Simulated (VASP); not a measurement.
A run of VASP 6.6.1:

The input INCAR:

```
PREC     = Accurate       # precision mode
ENCUT    = 520            # plane-wave cutoff, eV
EDIFF    = 1E-7           # SCF threshold, eV
ISMEAR   = 0              # smearing method
SIGMA    = 0.15           # smearing width, eV
LREAL    = False          # projectors in reciprocal space
LASPH    = True           # aspherical terms in the spheres
NELM     = 100            # most SCF steps
ALGO     = Normal         # electronic algorithm
ISIF     = 2              # what is computed and relaxed
LWAVE    = False          # write WAVECAR
LCHARG   = True           # write CHGCAR
GGA      = PS             # functional
LELF     = True           # ELF
LVHAR    = True         
NBANDS   = 10             # bands
```

KPOINTS

```
regular mesh
0
Gamma
  21 21 10
```

Contents of POSCAR:

```
LiMg
1.0
    3.2815388455      0.0000000000      0.0000000000
   -1.6407694227      2.8418960038      0.0000000000
    0.0000000000      0.0000000000      4.5094381510
Li Mg
1 1
Direct
    0.0000000000      0.0000000000      0.0000000000
    0.6666666667      0.3333333333      0.5000000000
```

Potentials or basis: VASP PAW PBE potentials, release 64 (Li_sv, Mg).

The run is started by

```bash
$ cat potpaw_PBE.64/Li_sv/POTCAR potpaw_PBE.64/Mg/POTCAR > POTCAR
$ mpirun -np 1 vasp_std > vasp.out
```

Hardware: 1 thread of Intel(R) Xeon(R) Platinum 8559C (Emerald Rapids), with other jobs on the host.

Question: Estimate the wall time of this run.

Answer: It took 37 s on 1 thread of Intel(R) Xeon(R) Platinum 8559C (Emerald Rapids) (shared host), peak memory 0.25 GiB. Counts: scf iterations 13, k points 288.
